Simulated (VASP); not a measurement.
The system is NaTaO3.

```
Na Ta O
1.0
     5.55030    0.00000    0.00000
     0.00000    5.55030    0.00000
     0.00000    0.00000    3.93350
Na Ta O
2 2 6
Direct
  0.00000 0.50000 0.50000
  0.50000 0.00000 0.50000
  0.00000 0.00000 0.00000
  0.50000 0.50000 0.00000
  0.00000 0.00000 0.50000
  0.50000 0.50000 0.50000
  0.27410 0.77410 0.00000
  0.22590 0.27410 0.00000
  0.72590 0.22590 0.00000
  0.77410 0.72590 0.00000
```

| Item | Value |
| --- | --- |
| Program | VASP 6.6.1 |
| Task | relaxation of cell and atoms |
| Functional | PBE |
| Potentials or basis | VASP PAW PBE potentials, release 64 (Na_pv, Ta_pv, O) |
| Cutoff | 520 eV |
| k mesh | 5 × 5 × 7 |
| Occupations | gaussian, width 0.1 eV |
| Spin | no spin polarisation |

At the start: pressure 6.8 GPa; volume 12.12 Å³/atom.

Problem. Where does the relaxation end?

Solution. Over 20 steps the energy falls by 13.9 meV/atom and the volume is 12.26 Å³/atom (+1.2 %); space group P4/mbm (No. 127, to 0.05 Å).

Step by step:
```csv
step,energy change (eV),largest force (eV/Å),pressure (GPa),volume (Å³)
1,0.0000,0.2016,6.85,121.17
2,0.0478,0.0158,-7.69,130.49
3,-0.0849,0.1017,-0.13,125.20
4,-0.0849,0.1038,-0.02,125.12
5,-0.0868,0.1065,0.00,125.07
6,-0.0920,0.1127,0.00,124.93
7,-0.0999,0.1212,0.00,124.64
8,-0.1053,0.1263,-0.12,124.05
9,-0.1057,0.1246,-0.13,124.04
10,-0.1068,0.1238,-0.14,124.01
11,-0.1090,0.1195,-0.17,123.94
12,-0.1131,0.1097,-0.23,123.80
13,-0.1200,0.0843,-0.39,123.53
14,-0.1260,0.0069,-0.79,122.99
15,-0.1307,0.0076,-0.52,122.85
16,-0.1375,0.0092,0.17,122.49
17,-0.1382,0.0099,0.48,122.33
18,-0.1382,0.0096,0.46,122.35
19,-0.1386,0.0008,0.23,122.49
20,-0.1387,0.0080,-0.01,122.63
```

Final structure:
```cif
data_structure
_symmetry_space_group_name_H-M 'P 1'
_symmetry_Int_Tables_number 1
_cell_length_a 5.5459
_cell_length_b 5.5459
_cell_length_c 3.9873
_cell_angle_alpha 90.000
_cell_angle_beta 90.000
_cell_angle_gamma 90.000
_cell_volume 122.63
loop_
_atom_site_label
_atom_site_type_symbol
_atom_site_fract_x
_atom_site_fract_y
_atom_site_fract_z
_atom_site_occupancy
Na1 Na 0.00000 0.50000 0.50000 1
Na2 Na 0.50000 0.00000 0.50000 1
Ta1 Ta 0.00000 0.00000 0.00000 1
Ta2 Ta 0.50000 0.50000 0.00000 1
O1 O 0.00000 0.00000 0.50000 1
O2 O 0.50000 0.50000 0.50000 1
O3 O 0.29764 0.79764 0.00000 1
O4 O 0.20236 0.29764 0.00000 1
O5 O 0.70236 0.20236 0.00000 1
O6 O 0.79764 0.70236 0.00000 1
```

Run time: the PBE cell relaxation behind this (10 atoms in its input) took 5.9 min of wall time on 2 MPI ranks of Intel Xeon 6975P-C (Granite Rapids). The command was `mpirun -np 2 vasp_std > vasp.out`. The host was shared with other jobs, which can slow a run.
